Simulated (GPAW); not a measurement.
# HfS2 (P-3m1) in GPAW: a series of runs, part 2 of 2

GPAW 26.7.0. Earlier steps stand in the parts before.

## 3. Band structure, LDA+U

File run.py:

```python
from ase.dft.bandgap import bandgap
from ase.io import read, write
from ase.units import GPa
from gpaw import GPAW, PW

atoms = read('HfS2.xyz')

calc = GPAW(mode=PW(600),
            xc='LDA',
            kpts={'size': (6, 6, 3), 'gamma': True},
            occupations={'name': 'fermi-dirac', 'width': 0.05},
            setups={'Hf': ':d,5.3'},
            nbands=24,
            convergence={'density': 1e-05, 'energy': 1e-05},
            maxiter=150,
            txt='gpaw.txt')
atoms.calc = calc
energy = atoms.get_potential_energy()
forces = atoms.get_forces()
stress = atoms.get_stress()
calc.write('gs.gpw')
write('result.traj', atoms)
print(f'Energy: {energy:.6f} eV')
print('Forces (eV/A):')
print(forces.round(4))
print('Stress (GPa):', (stress / GPa).round(3))
print('Fermi level:', round(calc.get_fermi_level(), 4), 'eV')
print(f'Gap: {bandgap(calc)[0]:.4f} eV, direct: {bandgap(calc, direct=True)[0]:.4f} eV')

path = atoms.cell.bandpath('GMKGALHA,LM,KH', npoints=100, eps=1e-4)
bs_calc = calc.fixed_density(kpts=path, symmetry='off', nbands=38,
                             convergence={'bands': 'CBM+6.0', 'eigenstates': 1e-6}, txt='bands.txt')
bs = bs_calc.band_structure()
bs.write('bs.json')
print(f'Gap on the path: {bandgap(bs_calc)[0]:.4f} eV')
```

File HfS2.xyz:

```xyz
3
Lattice="3.6396641800 0.0000000000 0.0000000000 -1.8198320900 3.1520416411 0.0000000000 0.0000000000 0.0000000000 6.0555624700" Properties=species:S:1:pos:R:3 pbc="T T T"
Hf     0.0000000000      0.0000000000      0.0000000000
S     -0.0000000002      2.1013610942      1.4294031071
S      1.8198320902      1.0506805469      4.6261593629
```

Potentials or basis: the program's PAW data sets (release 1.2.1) made for this functional, pw.

Started as:

```
$ OMP_NUM_THREADS=1 python run.py
```

gpaw.txt:

```text
__  _  _
 | _ |_)|_||  |
 |__||  | ||/\| - 26.7.0

Input parameters:
  mode=PW(ecut=600.0),
  convergence={'density': 1e-05, 'energy': 1e-05},
  kpts=MonkhorstPack(size=(6, 6, 3), gamma=True),
  maxiter=150,
  nbands=24,
  occupations=Occupations(name='fermi-dirac', width=0.05),
  setups={'Hf': ':d,5.3'},
  xc=XC(name='LDA')

Diagonalizing LCAO Hamiltonian
Converting LCAO to pw mode

            S

        S

       Hf

Atoms  # Å, Bohr magnetons
|   | symbol |         x |        y |        z |    initial magnetic moments |
|---|--------|-----------|----------|----------|-----------------------------|
| 0 |     Hf |  0.000000 | 0.000000 | 0.000000 | ( 0.0000,  0.0000,  0.0000) |
| 1 |      S | -0.000000 | 2.101361 | 1.429403 | ( 0.0000,  0.0000,  0.0000) |
| 2 |      S |  1.819832 | 1.050681 | 4.626159 | ( 0.0000,  0.0000,  0.0000) |

Unit cell  # Å
| periodic |         x |        y |        z |  lengths |     angles |
|----------|-----------|----------|----------|----------|------------|
|      yes |  3.639664 | 0.000000 | 0.000000 | 3.639664 |  90.000000 |
|      yes | -1.819832 | 3.152042 | 0.000000 | 3.639664 |  90.000000 |
|      yes |  0.000000 | 0.000000 | 6.055562 | 6.055562 | 120.000000 |

Number of symmetries: 12
Symmetry operations  # r_c * U_cc + t_c -> r_c
|    | kind |            matrix            |
|----|------|------------------------------|
|  0 |  σ   |  1, 1, 0,  0,-1, 0,  0, 0, 1 |
|  1 |  S6  |  1, 1, 0, -1, 0, 0,  0, 0,-1 |
|  2 |  E   |  1, 0, 0,  0, 1, 0,  0, 0, 1 |
|  3 |  C2  |  1, 0, 0, -1,-1, 0,  0, 0,-1 |
|  4 |  C2  |  0, 1, 0,  1, 0, 0,  0, 0,-1 |
|  5 |  C3  |  0, 1, 0, -1,-1, 0,  0, 0, 1 |
|  6 |  S6  |  0,-1, 0,  1, 1, 0,  0, 0,-1 |
|  7 |  σ   |  0,-1, 0, -1, 0, 0,  0, 0, 1 |
|  8 |  σ   | -1, 0, 0,  1, 1, 0,  0, 0, 1 |
|  9 |  i   | -1, 0, 0,  0,-1, 0,  0, 0,-1 |
| 10 |  C3  | -1,-1, 0,  1, 0, 0,  0, 0, 1 |
| 11 |  C2  | -1,-1, 0,  0, 1, 0,  0, 0,-1 |

BZ-sampling:
  Number of BZ points: 108
  Number of IBZ points: 17

  Monkhorst-Pack size: [6, 6, 3]
  Monkhorst-Pack shift: [0.08333333333333333, 0.08333333333333333, 0.0]

K-points  # in reciprocal-cell coordinates
|     |                                coordinates |     weight |
|-----|--------------------------------------------|------------|
|   0 | (  0.00000000,   0.00000000,   0.00000000) | 0.00925926 |
|   1 | (  0.00000000,   0.00000000,   0.33333333) | 0.01851852 |
|   2 | (  0.16666667,   0.00000000,  -0.33333333) | 0.05555556 |
|   3 | (  0.16666667,   0.00000000,   0.00000000) | 0.05555556 |
|   4 | (  0.16666667,   0.00000000,   0.33333333) | 0.05555556 |
|   5 | (  0.33333333,  -0.16666667,   0.00000000) | 0.05555556 |
|   6 | (  0.33333333,  -0.16666667,   0.33333333) | 0.11111111 |
|   7 | (  0.33333333,   0.00000000,  -0.33333333) | 0.05555556 |
|   8 | (  0.33333333,   0.00000000,   0.00000000) | 0.05555556 |
|   9 | (  0.33333333,   0.00000000,   0.33333333) | 0.05555556 |
| ... |                                            |            |
|  16 | (  0.50000000,   0.50000000,   0.33333333) | 0.05555556 |

Plane wave coefficients: 2331
Cutoff: 600.0 eV

Spin-components: 1 (collinear spins)
Bands:           24
Projectors:      16
Spin-degeneracy: 2
Datatype:        complex128

Density:
  Valence electrons: 24.0
  Components: 1
  Grid points: [21 21 35]
  Charge: 0.0  # |e|

Potential:
  Grid points: [21 21 35]

species:
  Hf:
    name:    Hafnium
    Z:       72.0
    valence: 12
    core:    60
    charge:  0.0  # [|e|]
    Hubbard: {U: 5.3,  # eV
              l: 2,
              scale: True}
    compensation charges:
      type: gauss
      rc: 0.41  # [Å]
      lmax: 2
    cutoffs:
      filter: 2.36  # [Å]
      core: 4.02  # [Å]
    projectors
    | kind |    occ | energy [eV] | rcut [Å] |
    |------|--------|-------------|----------|
    |   5s |  2.000 |     -66.988 |    1.397 |
    |   6s |  2.000 |      -5.250 |    1.397 |
    |   5p |  6.000 |     -35.740 |    1.307 |
    |   6p |  0.000 |      -1.470 |    1.307 |
    |   5d |  2.000 |      -2.880 |    1.334 |
    |    d |        |      24.331 |    1.334 |

    Using partial waves for Hf as LCAO basis

  S:
    name:    Sulfur
    Z:       16.0
    valence: 6
    core:    10
    charge:  0.0  # [|e|]
    compensation charges:
      type: gauss
      rc: 0.24  # [Å]
      lmax: 2
    cutoffs:
      filter: 1.77  # [Å]
      core: 1.66  # [Å]
    projectors
    | kind |    occ | energy [eV] | rcut [Å] |
    |------|--------|-------------|----------|
    |   3s |  2.000 |     -17.278 |    0.974 |
    |   3p |  4.000 |      -7.106 |    0.979 |
    |    s |        |       9.933 |    0.974 |
    |    p |        |      20.105 |    0.979 |
    |    d |        |       0.000 |    0.900 |

    Using partial waves for S as LCAO basis

Reference energy: -431290.496375  # eV

eigensolver:
  PPCG
  Converge bands: occupied
  niter=2

density mixing:
  MSR1-Mixer
  Pratt-step length: 0.05
  Maximum mixing coefficient: 0.75
  Old densities: 10
  SVD Regularization: 0.005
  Good broyden scale: 1.0
  Trust region scale: 1.0
  Backstep threshold: 4.0
  History deletion threshold: 6.0
  Fourier metric: weight=20.0, sigma=0.015

occupation numbers:
  Fermi-Dirac:
    width: 0.0500  # eV

poisson solver:
  ecut: 4800.0  # eV

xc functional:
  name: None

convergence criteria:
- Maximum integral of absolute [dens]ity change: 1e-05 electrons / valence electron
- Maximum [total energy] change in last 3 cyles: 1e-05 eV / valence electron
- Maximum integral of absolute [eigenst]ate change: 4e-08 eV^2 / valence electron
maximum number of iterations: 150

SCF iterations
|iter     | |      energy | eigst |  dens |
|---------|-|-------------|-------|-------|
|iter:   1| |  -20.086389 | -0.03 |       |
|iter:   2| |  -19.743162 | -1.85 | -0.94 |
|iter:   3| |  -18.613863 | -1.06 | -0.99 |
|iter:   4| |  -18.645382 | -2.50 | -1.56 |
|iter:   5| |  -18.654696 | -3.14 | -1.80 |
|iter:   6| |  -18.665851 | -3.66 | -2.09 |
|iter:   7| |  -18.667008 | -4.41 | -2.89 |
|iter:   8| |  -18.667161 | -5.56 | -3.45 |
|iter:   9| |  -18.667179c| -6.08 | -3.94 |
|iter:  10| |  -18.667179c| -7.83c| -4.79 |
|iter:  11| |  -18.667179c| -8.37c| -5.34c|

Converged in 11 steps
Energy contributions relative to reference atoms: (reference = -431290.496375)

Energy contributions:
  Kinetic:          17.338568
  Coulomb:         -20.384748
  Zero:             -0.174273
  External:          0.000000
  Xc:              -15.446726
  Entropy:          -0.000000
  Spinorbit:         0.000000
  ----------------------------
  Free energy:     -18.667179
  Extrapolated:    -18.667179

dipole moment: (-6.660016, -11.535486, -22.161463)  # |e|*Ang

Fermi level: 5.766
Eigenvalues  # (at kpt = [0.000, 0.000, 0.000])
| band index |      eig [eV] | occ [0-2] |
|------------|---------------|-----------|
|          0 |       -58.409 |     2.000 |
|        ... |               |           |
|          4 |        -8.267 |     2.000 |
|          5 |        -6.506 |     2.000 |
|          6 |         0.285 |     2.000 |
|          7 |         2.176 |     2.000 |
|          8 |         2.176 |     2.000 |
|          9 |         4.741 |     2.000 |
[... 8 lines left out ...]
|         18 |        10.611 |     0.000 |
|         19 |        14.066 |     0.000 |
|        ... |               |           |
|         23 |        18.949 |     0.000 |

Gap: 1.994 eV
Transition (v -> c):
  (s=0, k=3, n=11, [0.17, 0.00, 0.00]) -> (s=0, k=16, n=12, [0.50, 0.50, 0.33])
Direct/indirect transitions are different
Direct gap: 2.763 eV
Transition at: (s=0, k=7, n=11, [0.33, 0.00, -0.33])

Forces  # eV/Ang
|        x |       y |        z |
|----------|---------|----------|
| -0.00000 | 0.00000 |  0.00000 |  # Hf   0
| -0.00000 | 0.00000 |  0.45855 |  # S    1
| -0.00000 | 0.00000 | -0.45855 |  # S    2

Stress tensor  # eV/Ang^3
|         x |         y |         z |
|-----------|-----------|-----------|
| -0.019556 |  0.000000 |  0.000000 |
|  0.000000 | -0.019556 | -0.000000 |
|  0.000000 | -0.000000 | -0.012218 |

# Writing to gs.gpw (mode='')
```

Hardware: 1 thread of Arm Neoverse V2, shared host.

What came out:

```yaml
Free_energy: -18.6672 eV
Pressure: 2.7 GPa
Largest_force: 0.459 eV/Å
Band_gap_on_the_k_mesh: 1.99 eV, indirect (least direct gap 2.76 eV)
Band_gap_along_the_path: 1.94 eV, indirect (least direct gap 2.83 eV)
```

Forces on the atoms (eV/Å):
```
Hf   0.000  0.000  0.000
S    0.000  0.000  0.459
S    0.000  0.000 -0.459
```

Levels at the corners of the path, in eV from the valence-band top:
```csv
point,band 9,band 10,band 11,band 12,band 13,band 14,band 15,band 16
Γ,-2.64,-0.08,-0.08,-0.08,3.18,3.18,3.70,5.08
M,-2.33,-2.21,-1.83,-1.35,1.98,4.95,5.46,6.27
K,-3.45,-1.98,-1.98,-1.75,3.57,4.71,4.71,5.98
Γ,-2.64,-0.08,-0.08,-0.08,3.18,3.18,3.70,5.08
A,-2.62,-1.70,-0.17,-0.17,3.14,3.14,3.76,5.79
L,-2.44,-2.13,-1.18,-0.95,1.94,5.11,5.32,5.46
H,-3.62,-2.16,-1.67,-1.67,3.98,4.45,4.45,6.32
A,-2.62,-1.70,-0.17,-0.17,3.14,3.14,3.76,5.79
L,-2.44,-2.13,-1.18,-0.95,1.94,5.11,5.32,5.46
M,-2.33,-2.21,-1.83,-1.35,1.98,4.95,5.46,6.27
K,-3.45,-1.98,-1.98,-1.75,3.57,4.71,4.71,5.98
H,-3.62,-2.16,-1.67,-1.67,3.98,4.45,4.45,6.32
```

Caveat: spin-orbit coupling is left out, which moves the levels of the heavy elements.

## 4. Comparison with measurements

Step 2. A measured gap of HfS2 is 1.96 eV (indirect; quoted in “Stress-Tuned Optical Transitions in Layered 1T-MX2 (M=Hf, Zr, Sn; X=S, Se) Crystals”, 2022, pmc:9565717); the calculated 1.23 eV misses it by -0.73 eV. The value is that of vdW-DF2, without temperature or zero-point motion. The cell is a database's relaxed one, not the measured one, which moves gaps too.

Step 3. A measured gap of HfS2 is 1.96 eV (indirect; quoted in “Stress-Tuned Optical Transitions in Layered 1T-MX2 (M=Hf, Zr, Sn; X=S, Se) Crystals”, 2022, pmc:9565717); the calculated 1.94 eV misses it by -0.02 eV. Spin-orbit coupling on Hf is left out. The value is that of LDA+U, without temperature or zero-point motion. The cell is a database's relaxed one, not the measured one, which moves gaps too.
